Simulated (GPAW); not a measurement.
# AlCo (Pm-3m) in GPAW: further runs, part 2 of 2

GPAW 26.7.0.

### 3 Relaxation of cell and atoms, AM05, collinear spin, ferromagnetic start

The input, run.py:

```python
from ase.filters import FrechetCellFilter
from ase.io import read, write
from ase.optimize import BFGS
from gpaw import GPAW, PW, setup_paths

setup_paths.insert(0, '.')

atoms = read('POSCAR')
atoms.set_initial_magnetic_moments([2.0, 0.0])

calc = GPAW(mode=PW(600),
            xc='AM05',
            kpts={'size': (8, 8, 8), 'gamma': True},
            occupations={'name': 'fermi-dirac', 'width': 0.05},
            nbands=15,
            convergence={'density': 1e-05, 'energy': 1e-05},
            maxiter=150,
            txt='gpaw.txt')
atoms.calc = calc
opt = BFGS(FrechetCellFilter(atoms), trajectory='relax.traj', logfile='-')
done = opt.run(fmax=0.02, steps=60)
calc.write('gs.gpw')
write('result.traj', atoms)
print('Converged:', done)
print('Cell:', atoms.cell.cellpar().round(4))
print('Volume:', round(atoms.get_volume(), 4))
print(atoms.get_scaled_positions().round(5))
```

The input, POSCAR:

```
AlCo
1.0
    2.8194032100      0.0000000000      0.0000000000
    0.0000000000      2.8194032100      0.0000000000
    0.0000000000      0.0000000000      2.8194032100
Co Al
1 1
Direct
    0.5000000000      0.5000000000      0.5000000000
    0.0000000000      0.0000000000      0.0000000000
```

Potentials or basis: PAW data sets generated in the run's folder for this functional, pw.

Launch:

```console
$ gpaw-setup -f AM05 Al Co
$ OMP_NUM_THREADS=1 python run.py
```

gpaw.txt:

```text
__  _  _
 | _ |_)|_||  |
 |__||  | ||/\| - 26.7.0

Input parameters:
  mode=PW(ecut=600.0),
  convergence={'density': 1e-05, 'energy': 1e-05},
  kpts=MonkhorstPack(size=(8, 8, 8), gamma=True),
  maxiter=150,
  nbands=15,
  occupations=Occupations(name='fermi-dirac', width=0.05),
  xc=XC(name='AM05')

Diagonalizing LCAO Hamiltonian
Converting LCAO to pw mode
   .------.
  /|      |
 * |  Co  |
 | .------.
 |/      /
 Al-----*

Atoms  # Å, Bohr magnetons
|   | symbol |        x |        y |        z |    initial magnetic moments |
|---|--------|----------|----------|----------|-----------------------------|
| 0 |     Co | 1.409702 | 1.409702 | 1.409702 | ( 0.0000,  0.0000,  2.0000) |
| 1 |     Al | 0.000000 | 0.000000 | 0.000000 | ( 0.0000,  0.0000,  0.0000) |

Unit cell  # Å
| periodic |        x |        y |        z |  lengths |    angles |
|----------|----------|----------|----------|----------|-----------|
|      yes | 2.819403 | 0.000000 | 0.000000 | 2.819403 | 90.000000 |
|      yes | 0.000000 | 2.819403 | 0.000000 | 2.819403 | 90.000000 |
|      yes | 0.000000 | 0.000000 | 2.819403 | 2.819403 | 90.000000 |

Number of symmetries: 48
Symmetry operations  # r_c * U_cc + t_c -> r_c
|    | kind |            matrix            |
|----|------|------------------------------|
|  0 |  E   |  1, 0, 0,  0, 1, 0,  0, 0, 1 |
|  1 |  σ   |  1, 0, 0,  0, 1, 0,  0, 0,-1 |
|  2 |  σ   |  1, 0, 0,  0, 0, 1,  0, 1, 0 |
|  3 |  C4  |  1, 0, 0,  0, 0, 1,  0,-1, 0 |
|  4 |  C4  |  1, 0, 0,  0, 0,-1,  0, 1, 0 |
|  5 |  σ   |  1, 0, 0,  0, 0,-1,  0,-1, 0 |
|  6 |  σ   |  1, 0, 0,  0,-1, 0,  0, 0, 1 |
|  7 |  C2  |  1, 0, 0,  0,-1, 0,  0, 0,-1 |
|  8 |  σ   |  0, 1, 0,  1, 0, 0,  0, 0, 1 |
|  9 |  C2  |  0, 1, 0,  1, 0, 0,  0, 0,-1 |
| 10 |  C3  |  0, 1, 0,  0, 0, 1,  1, 0, 0 |
| 11 |  S6  |  0, 1, 0,  0, 0, 1, -1, 0, 0 |
| 12 |  S6  |  0, 1, 0,  0, 0,-1,  1, 0, 0 |
| 13 |  C3  |  0, 1, 0,  0, 0,-1, -1, 0, 0 |
| 14 |  C4  |  0, 1, 0, -1, 0, 0,  0, 0, 1 |
| 15 |  S4  |  0, 1, 0, -1, 0, 0,  0, 0,-1 |
| 16 |  C3  |  0, 0, 1,  1, 0, 0,  0, 1, 0 |
| 17 |  S6  |  0, 0, 1,  1, 0, 0,  0,-1, 0 |
| 18 |  σ   |  0, 0, 1,  0, 1, 0,  1, 0, 0 |
| 19 |  C4  |  0, 0, 1,  0, 1, 0, -1, 0, 0 |
| 20 |  C2  |  0, 0, 1,  0,-1, 0,  1, 0, 0 |
| 21 |  S4  |  0, 0, 1,  0,-1, 0, -1, 0, 0 |
[... 220 lines left out ...]
No gap
No difference between direct/indirect transitions

Stress tensor  # eV/Ang^3
|         x |         y |         z |
|-----------|-----------|-----------|
| -0.008243 |  0.000000 |  0.000000 |
|  0.000000 | -0.008243 |  0.000000 |
|  0.000000 |  0.000000 | -0.008243 |

Forces  # eV/Ang
|       x |       y |       z |
|---------|---------|---------|
| 0.00000 | 0.00000 | 0.00000 |  # Co   0
| 0.00000 | 0.00000 | 0.00000 |  # Al   1

Interpolating wave functions to new cell

           Co

       Al

Atoms  # Å, Bohr magnetons
|   | symbol |         x |        y |        z |    initial magnetic moments |
|---|--------|-----------|----------|----------|-----------------------------|
| 0 |     Co |  1.410632 | 1.410632 | 1.410632 | ( 0.0000,  0.0000, -0.0000) |
| 1 |     Al | -0.000000 | 0.000000 | 0.000000 | ( 0.0000,  0.0000, -0.0000) |

Unit cell  # Å
| periodic |         x |         y |        z |  lengths |    angles |
|----------|-----------|-----------|----------|----------|-----------|
|      yes |  2.821264 | -0.000000 | 0.000000 | 2.821264 | 90.000000 |
|      yes | -0.000000 |  2.821264 | 0.000000 | 2.821264 | 90.000000 |
|      yes |  0.000000 |  0.000000 | 2.821264 | 2.821264 | 90.000000 |

Number of symmetries: 48
Symmetry operations  # r_c * U_cc + t_c -> r_c
|    | kind |            matrix            |
|----|------|------------------------------|
|  0 |  E   |  1, 0, 0,  0, 1, 0,  0, 0, 1 |
|  1 |  σ   |  1, 0, 0,  0, 1, 0,  0, 0,-1 |
|  2 |  σ   |  1, 0, 0,  0, 0, 1,  0, 1, 0 |
|  3 |  C4  |  1, 0, 0,  0, 0, 1,  0,-1, 0 |
|  4 |  C4  |  1, 0, 0,  0, 0,-1,  0, 1, 0 |
|  5 |  σ   |  1, 0, 0,  0, 0,-1,  0,-1, 0 |
|  6 |  σ   |  1, 0, 0,  0,-1, 0,  0, 0, 1 |
|  7 |  C2  |  1, 0, 0,  0,-1, 0,  0, 0,-1 |
|  8 |  σ   |  0, 1, 0,  1, 0, 0,  0, 0, 1 |
|  9 |  C2  |  0, 1, 0,  1, 0, 0,  0, 0,-1 |
| 10 |  C3  |  0, 1, 0,  0, 0, 1,  1, 0, 0 |
| 11 |  S6  |  0, 1, 0,  0, 0, 1, -1, 0, 0 |
| 12 |  S6  |  0, 1, 0,  0, 0,-1,  1, 0, 0 |
| 13 |  C3  |  0, 1, 0,  0, 0,-1, -1, 0, 0 |
| 14 |  C4  |  0, 1, 0, -1, 0, 0,  0, 0, 1 |
| 15 |  S4  |  0, 1, 0, -1, 0, 0,  0, 0,-1 |
| 16 |  C3  |  0, 0, 1,  1, 0, 0,  0, 1, 0 |
| 17 |  S6  |  0, 0, 1,  1, 0, 0,  0,-1, 0 |
| 18 |  σ   |  0, 0, 1,  0, 1, 0,  1, 0, 0 |
| 19 |  C4  |  0, 0, 1,  0, 1, 0, -1, 0, 0 |
| 20 |  C2  |  0, 0, 1,  0,-1, 0,  1, 0, 0 |
| 21 |  S4  |  0, 0, 1,  0,-1, 0, -1, 0, 0 |
[... 215 lines left out ...]
No gap
No difference between direct/indirect transitions

Stress tensor  # eV/Ang^3
|         x |         y |         z |
|-----------|-----------|-----------|
| -0.005737 |  0.000000 |  0.000000 |
|  0.000000 | -0.005737 |  0.000000 |
|  0.000000 |  0.000000 | -0.005737 |

Forces  # eV/Ang
|       x |       y |       z |
|---------|---------|---------|
| 0.00000 | 0.00000 | 0.00000 |  # Co   0
| 0.00000 | 0.00000 | 0.00000 |  # Al   1

Interpolating wave functions to new cell

           Co

       Al

Atoms  # Å, Bohr magnetons
|   | symbol |        x |         y |         z |    initial magnetic moments |
|---|--------|----------|-----------|-----------|-----------------------------|
| 0 |     Co | 1.412778 |  1.412778 |  1.412778 | ( 0.0000,  0.0000, -0.0000) |
| 1 |     Al | 0.000000 | -0.000000 | -0.000000 | ( 0.0000,  0.0000,  0.0000) |

Unit cell  # Å
| periodic |         x |         y |         z |  lengths |    angles |
|----------|-----------|-----------|-----------|----------|-----------|
|      yes |  2.825557 | -0.000000 |  0.000000 | 2.825557 | 90.000000 |
|      yes | -0.000000 |  2.825557 | -0.000000 | 2.825557 | 90.000000 |
|      yes | -0.000000 | -0.000000 |  2.825557 | 2.825557 | 90.000000 |

Number of symmetries: 48
Symmetry operations  # r_c * U_cc + t_c -> r_c
|    | kind |            matrix            |
|----|------|------------------------------|
|  0 |  E   |  1, 0, 0,  0, 1, 0,  0, 0, 1 |
|  1 |  σ   |  1, 0, 0,  0, 1, 0,  0, 0,-1 |
|  2 |  σ   |  1, 0, 0,  0, 0, 1,  0, 1, 0 |
|  3 |  C4  |  1, 0, 0,  0, 0, 1,  0,-1, 0 |
|  4 |  C4  |  1, 0, 0,  0, 0,-1,  0, 1, 0 |
|  5 |  σ   |  1, 0, 0,  0, 0,-1,  0,-1, 0 |
|  6 |  σ   |  1, 0, 0,  0,-1, 0,  0, 0, 1 |
|  7 |  C2  |  1, 0, 0,  0,-1, 0,  0, 0,-1 |
|  8 |  σ   |  0, 1, 0,  1, 0, 0,  0, 0, 1 |
|  9 |  C2  |  0, 1, 0,  1, 0, 0,  0, 0,-1 |
| 10 |  C3  |  0, 1, 0,  0, 0, 1,  1, 0, 0 |
| 11 |  S6  |  0, 1, 0,  0, 0, 1, -1, 0, 0 |
| 12 |  S6  |  0, 1, 0,  0, 0,-1,  1, 0, 0 |
| 13 |  C3  |  0, 1, 0,  0, 0,-1, -1, 0, 0 |
| 14 |  C4  |  0, 1, 0, -1, 0, 0,  0, 0, 1 |
| 15 |  S4  |  0, 1, 0, -1, 0, 0,  0, 0,-1 |
| 16 |  C3  |  0, 0, 1,  1, 0, 0,  0, 1, 0 |
| 17 |  S6  |  0, 0, 1,  1, 0, 0,  0,-1, 0 |
| 18 |  σ   |  0, 0, 1,  0, 1, 0,  1, 0, 0 |
| 19 |  C4  |  0, 0, 1,  0, 1, 0, -1, 0, 0 |
| 20 |  C2  |  0, 0, 1,  0,-1, 0,  1, 0, 0 |
| 21 |  S4  |  0, 0, 1,  0,-1, 0, -1, 0, 0 |
[... 216 lines left out ...]
No gap
No difference between direct/indirect transitions

Stress tensor  # eV/Ang^3
|         x |         y |         z |
|-----------|-----------|-----------|
| -0.000111 |  0.000000 |  0.000000 |
|  0.000000 | -0.000111 |  0.000000 |
|  0.000000 |  0.000000 | -0.000111 |

Forces  # eV/Ang
|        x |        y |        z |
|----------|----------|----------|
| -0.00000 | -0.00000 | -0.00000 |  # Co   0
| -0.00000 | -0.00000 |  0.00000 |  # Al   1

# Writing to gs.gpw (mode='')
```

Results:

| Item | Value |
| --- | --- |
| Free energy | -13.9614 eV |
| Relaxed volume | 11.28 Å³/atom |
| Relaxed cell | a = 2.826 Å, b = 2.826 Å, c = 2.826 Å, α = 90.00°, β = 90.00°, γ = 90.00° |
| Space group after relaxing (to 0.05 Å) | Pm-3m (No. 221) |
| Energy gained by relaxing | 0.6 meV/atom |
| Ionic steps | 3 |
| Pressure after relaxing | 0.0 GPa |
| Band gap on the k mesh | none (metal or under the smearing width) |
| Net moment | 0.00 μB per cell |

Step by step:
| step | energy change (eV) | largest force (eV/Å) | pressure (GPa) | volume (Å³) |
| --- | --- | --- | --- | --- |
| 1 | 0.0000 | 0.0000 | 1.32 | 22.41 |
| 2 | -0.0004 | 0.0000 | 0.92 | 22.46 |
| 3 | -0.0011 | 0.0000 | 0.02 | 22.56 |

Final structure:
```
Co Al
1.0
     2.82556    0.00000    0.00000
     0.00000    2.82556    0.00000
     0.00000    0.00000    2.82556
Co Al
1 1
Direct
  0.50000 0.50000 0.50000
  0.00000 0.00000 0.00000
```

Caveat: each step starts from the last one's moments, so a moment once lost doesn't come back; the starting moments collapsed, and a magnetic state may lie lower; the real-space grid changes only in steps as the cell moves.
